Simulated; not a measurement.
**A vibration from a frozen displacement in KCaCl$_{3}$**

Computed with DFT PBEsol, scalar-relativistic, plane waves, PAW. The runs took a 420 eV cutoff, a Γ-centred 4×4×4 mesh and Gaussian smearing (0.05 eV). No spin polarisation. Energies are free energies at this smearing, counted from the undisturbed cell; pressure is positive in compression.

The undisturbed cell (relaxed at this level; it needn't be the usual structure):

```yaml
crystal:
  lattice:
    - [5.30577, 0.00000, 0.00000]
    - [0.00000, 5.30577, 0.00000]
    - [0.00000, 0.00000, 5.30577]
  atoms:
    - { symbol: K, position: [0.00000, 0.00000, 0.00000] }
    - { symbol: Ca, position: [0.50000, 0.50000, 0.50000] }
    - { symbol: Cl, position: [0.00000, 0.50000, 0.50000] }
    - { symbol: Cl, position: [0.50000, 0.00000, 0.50000] }
    - { symbol: Cl, position: [0.50000, 0.50000, 0.00000] }
```

Atom 3 (Cl) is moved by x along the Cartesian unit vector (0.000, -0.707, -0.707); the cell and all other atoms stay fixed. The cell's volume is 149.36 Å³; the moved atoms weigh 35.450 u together and the others 150.076 u. Some rows repeat others by symmetry and weren't run.

```csv
x (Å),ΔE (meV/cell),total force on the moved atoms along the move (eV/Å),pressure (GPa)
-0.6000,83.04,0.3765,-0.0857
-0.5250,58.27,0.2874,-0.0872
-0.4500,39.49,0.2160,-0.0780
-0.3750,25.50,0.1591,-0.0626
-0.3000,15.33,0.1138,-0.0450
-0.2250,8.19,0.0776,-0.0281
-0.1500,3.50,0.0481,-0.0142
-0.0750,0.86,0.0229,-0.0053
0.0000,0.00,0.0000,-0.0022
0.0750,0.86,-0.0229,-0.0053
0.1500,3.50,-0.0481,-0.0142
0.2250,8.19,-0.0776,-0.0281
0.3000,15.33,-0.1138,-0.0450
0.3750,25.50,-0.1591,-0.0626
0.4500,39.49,-0.2160,-0.0780
0.5250,58.27,-0.2874,-0.0872
0.6000,83.04,-0.3765,-0.0857
```

**Question.** What frequency belongs to this motion?

**Answer.** The force constant is k = −dF/dx = 0.305 eV/Å², from the parabola through x = -0.0750, 0 and 0.0750. In every cell the moved atoms swing against the rest, so the mass is μ = m₁m₂/(m₁ + m₂) = 28.676 u, and ν̃ = 521.5 cm⁻¹ × √(|k|/μ) = 54 cm⁻¹. The pattern needn't be a normal mode: ν̃² is then a weighted mean of the squared nonzero frequencies at the zone centre of this cell, taken without macroscopic field, so it lies between the lowest and the highest of them.

**Question.** How far does the harmonic law reach?

**Answer.** At x = -0.600 Å, kx²/2 = 54.98 meV against the computed 83.04 meV (+51.0 %): the well stiffens in this direction at large amplitude.

**Question.** The pressure changes with x². What does that say about the frequency under compression?

**Answer.** With E = k(V)x²/2, k ∝ V^(−2γ) and x scaling with the cell as V^(1/3), P − P0 = −∂E/∂V = (2γ − 2/3) ΔE/V. At x = 0.1500 Å, V(P − P0) = 149.36 × -0.01208 / 160.2 eV = -11.26 meV and ΔE = 3.50 meV, so γ = 1/3 + V(P − P0)/(2ΔE) = -1.27. This is the Grüneisen parameter of the motion under uniform scaling of the cell: shrinking the cell evenly by 1 % in volume lowers the frequency by about 1.27 %.

Many cubic perovskites lower their energy by tilts or polar distortions; a scan of this one displacement doesn't rule them out.

Cost: 9 runs of about 1.9 core-minutes in all, on Intel Xeon Processor @ 2.50GHz (Skylake/Cascade Lake) (shared hosts).